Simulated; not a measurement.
## Does relaxation matter for the field gradients of AlCl3 with oxygen replacing Cl?

Start: a supercell of AlCl3 (space group C2/m) built from a structure deposited in the COD, with all atoms left at the host's positions.

```
CELL_PARAMETERS angstrom
-1.92533 10.23400 5.83875
-1.92533 -10.23400 5.83875
7.83933 0.00000 -5.83875
ATOMIC_POSITIONS crystal
Al 0.08310 0.41690 0.50000
Al 0.58310 0.91690 0.50000
Al 0.58310 0.41690 0.00000
Al 0.08310 0.91690 0.00000
Al 0.41690 0.08310 0.50000
Al 0.91690 0.58310 0.50000
Al 0.91690 0.08310 0.00000
Al 0.41690 0.58310 0.00000
O 0.60105 0.42235 0.24820
Cl 0.10104 0.92236 0.24820
Cl 0.10104 0.42235 0.74820
Cl 0.60105 0.92236 0.74820
Cl 0.57764 0.39896 0.75180
Cl 0.07765 0.89895 0.75180
Cl 0.07765 0.39896 0.25180
Cl 0.57764 0.89895 0.25180
Cl 0.39896 0.57764 0.75180
Cl 0.89895 0.07765 0.75180
Cl 0.89895 0.57764 0.25180
Cl 0.39896 0.07765 0.25180
Cl 0.42235 0.60105 0.24820
Cl 0.92236 0.10104 0.24820
Cl 0.92236 0.60105 0.74820
Cl 0.42235 0.10104 0.74820
Cl 0.22050 0.22050 0.21470
Cl 0.72050 0.72050 0.21470
Cl 0.72050 0.22050 0.71470
Cl 0.22050 0.72050 0.71470
Cl 0.77950 0.77950 0.78530
Cl 0.27950 0.27950 0.78530
Cl 0.27950 0.77950 0.28530
Cl 0.77950 0.27950 0.28530
```

Atoms are numbered from 1 in the order listed; like atoms form one site, named after its first atom.

Method: Kohn–Sham DFT, PBE, plane waves and PAW, scalar-relativistic, 420 eV cutoff, Γ-centred 3×3×3 k-points, Fermi–Dirac smearing 0.01 eV, cell charge -1.

The largest force at the start is 4.1 eV/Å. Relaxing the ions at fixed cell moves them by 0.495 Å at most (atom 9, O) and 0.135 Å rms.

```tsv
site	atom	moved (Å)	first shell before	first shell after	V_zz before (10²¹ V/m²)	η before
Al1	1	0.076	6 Cl at 2.31 Å	6 Cl at 2.27–2.36 Å	-0.27	0.77
Al3	3	0.293	5 Cl at 2.31 Å, 1 O at 2.31 Å	1 O at 1.73 Å, 5 Cl at 2.36–2.50 Å	-0.70	0.14
Al5	5	0.073	6 Cl at 2.31 Å	6 Cl at 2.28–2.36 Å	-0.46	0.21
Al6	6	0.289	5 Cl at 2.31 Å, 1 O at 2.31 Å	1 O at 1.73 Å, 5 Cl at 2.37–2.50 Å	-0.61	0.26
O	9	0.495	2 Al at 2.31 Å, angle 95°	2 Al at 1.73 Å, angle 112°	-9.80	0.38
Cl10	10	0.056	2 Al at 2.31 Å, angle 95°	2 Al at 2.33–2.35 Å, angle 96°	-11.77	0.64
Cl14	14	0.053	2 Al at 2.31 Å, angle 95°	2 Al at 2.29–2.39 Å, angle 95°	-12.54	0.65
Cl19	19	0.223	2 Al at 2.31 Å, angle 95°	2 Al at 2.36–2.37 Å, angle 75°	-10.46	0.93
Cl23	23	0.150	2 Al at 2.31 Å, angle 95°	2 Al at 2.30–2.38 Å, angle 95°	-11.94	0.66
Cl26	26	0.055	2 Al at 2.31 Å, angle 95°	2 Al at 2.29–2.41 Å, angle 95°	-11.93	0.65
```

Question: How do the gradients change?

Answer: 

| site | atom | V_zz after | η after | change of V_zz |
| --- | --- | --- | --- | --- |
| Al1 | 1 | 0.52 | 0.60 | – |
| Al3 | 3 | -3.98 | 0.00 | -3.28 |
| Al5 | 5 | 0.49 | 0.38 | – |
| Al6 | 6 | -4.01 | 0.01 | -3.40 |
| O | 9 | 5.40 | 0.25 | – |
| Cl10 | 10 | -12.22 | 0.64 | -0.45 |
| Cl14 | 14 | -11.99 | 0.67 | +0.55 |
| Cl19 | 19 | -9.55 | 0.21 | +0.91 |
| Cl23 | 23 | -12.06 | 0.64 | -0.12 |
| Cl26 | 26 | -11.91 | 0.65 | +0.02 |

The largest change of V_zz along a kept axis is on Al6, from -0.61 to -4.01. The whole tensor moves most on O, by 6.43 along its most changed direction. Where |V_zz| stays above 0.1 and the axes keep their order, η moves most on Cl19, from 0.93 to 0.21. On O, Al5, Al1, Al2, Al7 (not all in the table) the largest principal value lies along another axis in the second run, so the two V_zz can't be compared directly. The table leaves out 22 of the 32 sites, with |V_zz| up to 12.43; their tensors move by 2.57 at most along any direction. The statements above cover all sites. The host's own positions weren't relaxed first, so part of the change far from the defect can be the host's relaxation.

The defect repeats with the cell of 32 atoms, so it feels its images: sites between two images don't show the values beside a lone defect, and zeros or small values of η there can come from the images' arrangement. Al and Cl carry a gradient in the pure host already, so the values there aren't the defect's effect alone. A uniform background compensates the cell's charge.
Before: The neighbours have not yet relaxed around the defect (largest force 4.1 eV/Å), so the values at and beside it are those of a strained start, not of the defect in a real crystal.

Of two timed runs behind this (inputs of 32 atoms), the shorter took 4.3 min of wall time and the longer 18 min, on one thread of Arm Neoverse V1. Launch command: `dft run input.yaml --threads 1 --pin off --max-ram 3072MiB --backend cpu --events-out ev --progress --plain --runs-dir out`. The machines were shared with other jobs. The program was a development build.
